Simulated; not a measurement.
## AlP (P6_3mc): zone-centre phonons and dielectric response

Perturbation theory with PBEsol in a plane-wave code on the PBEsol cell, ground state and force constants on a 6×6×4 mesh. The values are computed, spin-unpolarised, and not measurements.

Space group P6_3mc (No. 186), hexagonal; a = 3.861 Å, c = 6.339 Å in the conventional setting, 20.46 Å³ an atom. Al is surrounded by 4 P at 2.37–2.38 Å; P is surrounded by 4 Al at 2.37–2.38 Å.

```cif
data_structure
_symmetry_space_group_name_H-M 'P 1'
_symmetry_Int_Tables_number 1
_cell_length_a 3.8611
_cell_length_b 3.8611
_cell_length_c 6.3389
_cell_angle_alpha 90.000
_cell_angle_beta 90.000
_cell_angle_gamma 120.000
_cell_volume 81.84
loop_
_atom_site_label
_atom_site_type_symbol
_atom_site_fract_x
_atom_site_fract_y
_atom_site_fract_z
_atom_site_occupancy
Al1 Al 0.33333 0.66667 0.00009 1
Al2 Al 0.66667 0.33333 0.50009 1
P1 P 0.33333 0.66667 0.37491 1
P2 P 0.66667 0.33333 0.87491 1
```

Optical modes without the longitudinal term:

| ω (cm⁻¹) | degeneracy | IR intensity, summed over the level ((D/Å)²/amu) |
| --- | --- | --- |
| 99 | 2 | 0.00 |
| 331 | 1 | 0.00 |
| 394 | 1 | 0.00 |
| 419 | 2 | 0.00 |
| 427 | 1 | 17.65 |
| 433 | 2 | 30.31 |

All optical modes at Γ are real, from 99 to 433 cm⁻¹ without the longitudinal term; this says nothing of other wave vectors. With the long-range field the highest mode reaches 485 cm⁻¹. By the program's warning the force constants, and with them frequencies and ε⁰, aren't converged on this mesh. Of the real levels 2 are infrared active, the strongest at 433 cm⁻¹.

The electronic dielectric tensor ε∞ is 8.26 along x and y, 8.64 along z. With the ions relaxed, ε⁰ is 10.4 along x and y, 11.2 along z. Born charges, averaged over directions: Al +2.23, P -2.23 e.

For comparison, on the r2SCAN cell the mean ε∞ is 7.38 with r2SCAN (ground state on 6×6×4; least gap 2.30 eV), 8.16 with PBE (ground state on 6×6×4; least gap 1.95 eV).

Cost: 8 timed runs behind this took 2.7 to 39 s of wall time each (median 7.5 s), on 2 threads of AMD EPYC 9R45 (Zen 5). For example: PBE band structure (4 atoms), 2.7 s; r2SCAN single point (4 atoms), 4.3 s; PBEsol relaxation (4 atoms), 4.6 s; PBE relaxation (4 atoms), 5.3 s; r2SCAN relaxation (4 atoms), 9.7 s; PBEsol phonon run, 19 s. Launch command: `dft run input.yaml --threads 2 --pin off --max-ram 2211MiB --backend cpu --events-out ev --progress --plain --runs-dir out`. The times give a sense of scale, and aren't a controlled comparison. The hosts were shared with other jobs. The program was a development build.
